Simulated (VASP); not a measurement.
# SiRu (Pm-3m) in VASP: further runs

Runs on SiRu. Level: PBE. Tasks: single point.

Everything below comes from runs of VASP 6.6.1. Logs are shortened: lines on timing, memory, paths and dates and some standing lists are left out, and cuts for length are marked.

## Step 1: The structure

The structure is cubic, space group Pm-3m (No. 221). The conventional cell has a = 2.916 Å, b = 2.916 Å, c = 2.916 Å, α = 90.00°, β = 90.00°, γ = 90.00°. Ru (site symmetry m-3m) has 8 Si at 2.53 Å as nearest neighbours. Around Si (site symmetry m-3m) lie 8 Ru at 2.53 Å.

The cell comes from a database or a generator and needn't be the stable form of this composition.

## Step 2: Single point, PBE

Contents of INCAR:

```
PREC     = Accurate       # precision mode
ENCUT    = 600            # plane-wave cutoff, eV
EDIFF    = 1E-7           # SCF threshold, eV
ISMEAR   = 1              # smearing method
SIGMA    = 0.1            # smearing width, eV
LREAL    = False          # projectors in reciprocal space
LASPH    = True           # aspherical terms in the spheres
NELM     = 100            # most SCF steps
ALGO     = Normal         # electronic algorithm
ISIF     = 2              # what is computed and relaxed
LWAVE    = False          # write WAVECAR
LCHARG   = False          # write CHGCAR
GGA      = PE             # functional
NBANDS   = 16             # bands
ADDGRID  = False
```

Contents of KPOINTS:

```
regular mesh
0
Gamma
  19 19 19
```

Contents of POSCAR:

```
SiRu
1.0
    2.9161240700      0.0000000000      0.0000000000
    0.0000000000      2.9161240700      0.0000000000
    0.0000000000      0.0000000000      2.9161240700
Ru Si
1 1
Direct
    0.0000000000      0.0000000000      0.0000000000
    0.5000000000      0.5000000000      0.5000000000
```

Potentials or basis: VASP PAW PBE potentials, release 64 (Ru_pv, Si).

The run is started by

```
$ cat potpaw_PBE.64/Ru_pv/POTCAR potpaw_PBE.64/Si/POTCAR > POTCAR
$ mpirun -np 1 vasp_std > vasp.out
```

OUTCAR:

```text
PREC = Accurate
   ENCUT = 600
   EDIFF = 1E-7
   ISMEAR = 1
   LREAL = False
   LASPH = True
   NELM = 100
   ISIF = 2
   GGA = PE

 Found    220 irreducible k-points:

 Following reciprocal coordinates:
            Coordinates               Weight
  0.000000  0.000000  0.000000      1.000000
  0.052632  0.000000  0.000000      6.000000
  0.105263  0.000000  0.000000      6.000000
  0.157895  0.000000  0.000000      6.000000
  0.210526  0.000000  0.000000      6.000000
  0.263158  0.000000  0.000000      6.000000
   k-points           NKPTS =    220   k-points in BZ     NKDIM =    220   number of bands    NBANDS=     16
   number of dos      NEDOS =    301   number of ions     NIONS =      2
   total plane-waves  NPLWV =  13824
   dimension x,y,z NGX =    24 NGY =   24 NGZ =   24
   dimension x,y,z NGXF=    48 NGYF=   48 NGZF=   48
   ions per type =               1   1
   NGX,Y,Z   is equivalent  to a cutoff of  13.68, 13.68, 13.68 a.u.
   NGXF,Y,Z  is equivalent  to a cutoff of  27.36, 27.36, 27.36 a.u.
 SYSTEM =  unknown system
   PREC   = accura    normal or accurate (medium, high low for compatibility)
   ISTART =      0    job   : 0-new  1-cont  2-samecut
   ICHARG =      2    charge: 1-file 2-atom 10-const
   ISPIN  =      1    spin polarized calculation?
   LNONCOLLINEAR =      F non collinear calculations
   LSORBIT =      F    spin-orbit coupling
   LASPH  =      T    aspherical Exc in radial PAW
   ENCUT  =  600.0 eV  44.10 Ry    6.64 a.u.   5.82  5.82  5.82*2*pi/ulx,y,z
   NELM   =    100;   NELMIN=  2; NELMDL= -5     # of ELM steps
   EDIFF  = 0.1E-06   stopping-criterion for ELM
   LREAL  =      F    real-space projection
   EDIFFG = 0.1E-05   stopping-criterion for IOM
   NSW    =      0    number of steps for IOM
   IBRION =     -1    ionic relax: 0-MD 1-quasi-New 2-CG
   NFREE  =      0    steps in history (QN), initial steepest desc. (CG)
   ISIF   =      2    stress and relaxation
   ISYM   =      2    0-nonsym 1-usesym 2-fastsym
   POTIM  = 0.5000    time-step for ionic-motion
   TEBEG  =    0.0;   TEEND  =   0.0 temperature during run
   PSTRESS=    0.0 pullay stress
   NELECT =      18.0000    total number of electrons
   NUPDOWN=      -1.0000    fix difference up-down
   EMIN   =  10.00;   EMAX   =-10.00  energy-range for DOS
   EFERMI =   0.00;   METHOD = LEGACY
   ISMEAR =     1;   SIGMA  =   0.10  broadening in eV -4-tet -1-fermi 0-gaus
   EFERMI_NEDOS =   21; number of points for ismear=-14 and -15
   IALGO  =     38    algorithm
   IMIX   =      4    mixing-type and parameters
     AMIX     =   0.40;   BMIX     =  1.00
     AMIX_MAG =   1.60;   BMIX_MAG =  1.00
  volume/ion in A,a.u.               =      12.40        83.67
  Fermi-wavevector in a.u.,A,eV,Ry     =   1.471272  2.780301 29.451737  2.164642
  Thomas-Fermi vector in A             =   2.586428
   LORBIT       =      0    0 simple, 1 ext, 2 COOP (PROOUT), +10 PAW based schemes
   GGA     = PE    functional components
   LHFCALC =     F    Hartree Fock is set to
   AEXX    =    0.0000 exact exchange contribution
   IVDW    =     0    specifies the selected vdW correction
   LEPSILON=     F    determine dielectric tensor
   LRPA    =     F    only Hartree local field effects (RPA)
 non-spin polarized calculation
 Methfessel and Paxton  Order N= 1 SIGMA  =   0.10
  energy-cutoff  :      600.00
  volume of cell :       24.80
 maximum number of plane-waves:       847
 NGX is ok and might be reduce to    24
   NGX = 11   NGY = 11   NGZ = 11

 number of electron      18.0000002 magnetization

 Free energy of the ion-electron system (eV)
  ---------------------------------------------------
  ext. energy  EPLUGINS =         0.00000000
  ---------------------------------------------------
  free energy    TOTEN  =       -15.90081162 eV

  energy without entropy =      -15.90075735  energy(sigma->0) =      -15.90079353

 E-fermi :  13.5349     XC(G=0): -13.2475

 val. band max:       13.4827144209   @ k =   0.4737   0.4737   0.4211
 cond. band min:      13.5491288666   @ k =   0.4737   0.4211   0.2632
 fundamental gap:      0.0664144457
 Fermi energy:        13.5348511007

 k-point     1 :       0.0000    0.0000    0.0000
  band No.  band energies     occupation
      1     -29.4151      2.00000
      2     -29.4151      2.00000
      3     -29.4151      2.00000
      4       0.2320      2.00000
      5       8.3110      2.00000
      6       8.3110      2.00000
[... 8 lines left out ...]
     15      24.4494      0.00000
     16      25.0183      0.00000

 k-point     2 :       0.0526    0.0000    0.0000
  band No.  band energies     occupation
      1     -29.4229      2.00000
      2     -29.4144      2.00000
      3     -29.4144      2.00000
      4       0.2864      2.00000
      5       8.3172      2.00000
      6       8.3335      2.00000
[... 8 lines left out ...]
     15      24.4512      0.00000
     16      25.1958      0.00000

 k-point     3 :       0.1053    0.0000    0.0000
  band No.  band energies     occupation
      1     -29.4453      2.00000
      2     -29.4124      2.00000
      3     -29.4124      2.00000
      4       0.4485      2.00000
      5       8.3204      2.00000
      6       8.3998      2.00000
[... 8 lines left out ...]
     15      24.4540      0.00000
     16      25.7923      0.00000

 k-point     4 :       0.1579    0.0000    0.0000
  band No.  band energies     occupation
      1     -29.4798      2.00000
      2     -29.4094      2.00000
      3     -29.4094      2.00000
      4       0.7146      2.00000
      5       8.2745      2.00000
      6       8.5053      2.00000
[... 8 lines left out ...]
     15      24.4559      0.00000
     16      26.8363      0.00000

 k-point     5 :       0.2105    0.0000    0.0000
  band No.  band energies     occupation
      1     -29.5225      2.00000
      2     -29.4056      2.00000
      3     -29.4056      2.00000
      4       1.0788      2.00000
      5       8.1103      2.00000
      6       8.6425      2.00000
[... 8 lines left out ...]
     15      24.4571      0.00000
     16      28.1820      0.00000

 k-point     6 :       0.2632    0.0000    0.0000
  band No.  band energies     occupation
      1     -29.5688      2.00000
      2     -29.4014      2.00000
      3     -29.4014      2.00000
      4       1.5333      2.00000
      5       7.7677      2.00000
      6       8.8002      2.00000
[... 8 lines left out ...]
     15      24.4577      0.00000
     16      27.3254      0.00000

 [... further k-points ...]
[... 5 lines left out ...]
  --------------------------------------------------------------------------------------
  -------------------------------------------------------------------------------------
  Total        0.8340603      0.8340603      0.8340603      0.0000000     -0.0000000      0.0000000
  in kB       53.8877470     53.8877470     53.8877470      0.0000000     -0.0000000      0.0000000
  external PRESSURE =      53.8877470 kB  Pullay stress =       0.0000000 kB

 VOLUME and BASIS-vectors are now :
 -----------------------------------------------------------------------------
  energy-cutoff  :      600.00
  volume of cell :       24.80
      direct lattice vectors                 reciprocal lattice vectors
     2.916124070  0.000000000  0.000000000     0.342920938  0.000000000  0.000000000
     0.000000000  2.916124070  0.000000000     0.000000000  0.342920938  0.000000000
     0.000000000  0.000000000  2.916124070     0.000000000  0.000000000  0.342920938

 POSITION                                       TOTAL-FORCE (eV/Angst)
 -----------------------------------------------------------------------------------
      0.00000      0.00000      0.00000         0.000000      0.000000      0.000000
      1.45806      1.45806      1.45806         0.000000      0.000000      0.000000
 -----------------------------------------------------------------------------------
    total drift:                                0.000000      0.000000      0.000000

  FREE ENERGIE OF THE ION-ELECTRON SYSTEM (eV)
  ---------------------------------------------------
  free  energy   TOTEN  =       -15.9008116172 eV

  energy  without entropy=      -15.9007573500  energy(sigma->0) =      -15.90079353
```

OSZICAR:

```text
N       E                     dE             d eps       ncg     rms          rms(c)
DAV:   1     0.136028670593E+03    0.13603E+03   -0.10902E+04  7040   0.125E+03
DAV:   2    -0.142771339876E+02   -0.15031E+03   -0.14468E+03  8064   0.331E+02
DAV:   3    -0.166064232766E+02   -0.23293E+01   -0.23216E+01  8792   0.423E+01
DAV:   4    -0.166169703188E+02   -0.10547E-01   -0.10545E-01  8624   0.311E+00
DAV:   5    -0.166170776785E+02   -0.10736E-03   -0.10735E-03  9016   0.275E-01    0.169E+01
DAV:   6    -0.160227779294E+02    0.59430E+00   -0.28789E+00  7816   0.178E+01    0.412E+00
DAV:   7    -0.159204439778E+02    0.10233E+00   -0.31630E-01  7488   0.593E+00    0.384E+00
DAV:   8    -0.159008614522E+02    0.19583E-01   -0.42814E-02  7888   0.165E+00    0.357E-01
DAV:   9    -0.159008227198E+02    0.38732E-04   -0.50549E-04  9096   0.174E-01    0.264E-01
DAV:  10    -0.159008239239E+02   -0.12041E-05   -0.17877E-04  7592   0.145E-01    0.398E-02
DAV:  11    -0.159008125915E+02    0.11332E-04   -0.17376E-05  8040   0.461E-02    0.923E-03
DAV:  12    -0.159008118627E+02    0.72889E-06   -0.24148E-07  8840   0.429E-03    0.299E-03
DAV:  13    -0.159008116371E+02    0.22554E-06   -0.14769E-08  4920   0.976E-04    0.554E-04
DAV:  14    -0.159008116172E+02    0.19944E-07   -0.10598E-09  4416   0.331E-04
   1 F= -.15900812E+02 E0= -.15900794E+02  d E =-.542672E-04
```

It took 30 s on 1 thread of Intel Xeon 6975P-C (Granite Rapids), shared host; peak memory 0.22 GiB.

These settings aren't checked as converged: the numbers below hold their error.

Results:

```
Free energy            : -15.9008 eV
Pressure               : 5.4 GPa
Band gap on the k mesh : none (metal or under the smearing width)
```

## Step 3: Single point, PBE

Edit INCAR of step 2 so:

```diff
@@ -1,3 +1,3 @@
 PREC     = Accurate       # precision mode
-ENCUT    = 600            # plane-wave cutoff, eV
+ENCUT    = 900            # plane-wave cutoff, eV
 EDIFF    = 1E-7           # SCF threshold, eV
```

Contents of KPOINTS:

```
regular mesh
0
Gamma
  16 16 16
```

POSCAR is that of step 2.

Potentials or basis: VASP PAW PBE potentials, release 64 (Ru_pv, Si).

The run is started by

```
$ cat potpaw_PBE.64/Ru_pv/POTCAR potpaw_PBE.64/Si/POTCAR > POTCAR
$ mpirun -np 1 vasp_std > vasp.out
```

It took 51 s on 1 thread of Intel Xeon 6975P-C (Granite Rapids), shared host; peak memory 0.28 GiB.

These settings aren't checked as converged: the numbers below hold their error.

What came out:

```yaml
Free_energy: -15.8982 eV
Pressure: 5.8 GPa
Band_gap_on_the_k_mesh: none (metal or under the smearing width)
```

## Step 4: Single point, PBE

Edit INCAR of step 3 so:

```diff
@@ -1,6 +1,6 @@
 PREC     = Accurate       # precision mode
-ENCUT    = 900            # plane-wave cutoff, eV
+ENCUT    = 250            # plane-wave cutoff, eV
 EDIFF    = 1E-7           # SCF threshold, eV
 ISMEAR   = 1              # smearing method
-SIGMA    = 0.1            # smearing width, eV
+SIGMA    = 0.15           # smearing width, eV
 LREAL    = False          # projectors in reciprocal space
```

Contents of KPOINTS:

```
regular mesh
0
Gamma
  5 5 5
```

POSCAR is that of step 3.

The run is started by

```
$ cat potpaw_PBE.64/Ru_pv/POTCAR potpaw_PBE.64/Si/POTCAR > POTCAR
$ mpirun -np 1 vasp_std > vasp.out
```

It took 2.2 s on 1 thread of Intel Xeon 6975P-C (Granite Rapids), shared host; peak memory 0.11 GiB.

The run converged, but some of its settings lie outside the range that counts as converged, so its numbers aren't taken as properties of the crystal.

What came out:

```yaml
Free_energy: -15.8557 eV
Band_gap_on_the_k_mesh: 0.64 eV, direct
```

Caveat: the k mesh is coarse (spacing up to 0.43 Å⁻¹), so the values aren't converged; the cutoff is under 1.25 times the usual one of these potentials, so pressure, stress and relaxed cells hold a basis-set (Pulay) error; an odd mesh through Γ misses points on the zone boundary, where band edges often lie.

## Step 5: Single point, PBE

Edit INCAR of step 4 so:

```diff
@@ -1,3 +1,3 @@
 PREC     = Accurate       # precision mode
-ENCUT    = 250            # plane-wave cutoff, eV
+ENCUT    = 300            # plane-wave cutoff, eV
 EDIFF    = 1E-7           # SCF threshold, eV
```

KPOINTS is that of step 4.

POSCAR is that of step 4.

The run is started by

```
$ cat potpaw_PBE.64/Ru_pv/POTCAR potpaw_PBE.64/Si/POTCAR > POTCAR
$ mpirun -np 1 vasp_std > vasp.out
```

Run time: 1.9 s. Hardware: 1 thread of Intel Xeon 6975P-C (Granite Rapids), shared host; peak memory 0.11 GiB.

The run converged, but some of its settings lie outside the range that counts as converged, so its numbers aren't taken as properties of the crystal.

What came out:

| Property | Result |
| --- | --- |
| Free energy | -15.8837 eV |
| Pressure | 4.8 GPa |
| Band gap on the k mesh | 0.63 eV, direct |

Caveat: the k mesh is coarse (spacing up to 0.43 Å⁻¹), so the values aren't converged; the cutoff is under 1.25 times the usual one of these potentials, so pressure, stress and relaxed cells hold a basis-set (Pulay) error; an odd mesh through Γ misses points on the zone boundary, where band edges often lie.

## Step 6: Single point, PBE

Edit INCAR of step 5 so:

```diff
@@ -1,3 +1,3 @@
 PREC     = Accurate       # precision mode
-ENCUT    = 300            # plane-wave cutoff, eV
+ENCUT    = 350            # plane-wave cutoff, eV
 EDIFF    = 1E-7           # SCF threshold, eV
```

KPOINTS is that of step 5.

POSCAR is that of step 5.

Potentials or basis: VASP PAW PBE potentials, release 64 (Ru_pv, Si).

The run is started by

```
$ cat potpaw_PBE.64/Ru_pv/POTCAR potpaw_PBE.64/Si/POTCAR > POTCAR
$ mpirun -np 1 vasp_std > vasp.out
```

It took 2.3 s on 1 thread of Intel Xeon 6975P-C (Granite Rapids), shared host; peak memory 0.11 GiB.

These settings aren't checked as converged: the numbers below hold their error.

What came out:

```
Free energy            : -15.8918 eV
Pressure               : 4.3 GPa
Band gap on the k mesh : 0.63 eV, direct
```

Caveat: the k mesh is coarse (spacing up to 0.43 Å⁻¹), so the values aren't converged; an odd mesh through Γ misses points on the zone boundary, where band edges often lie.
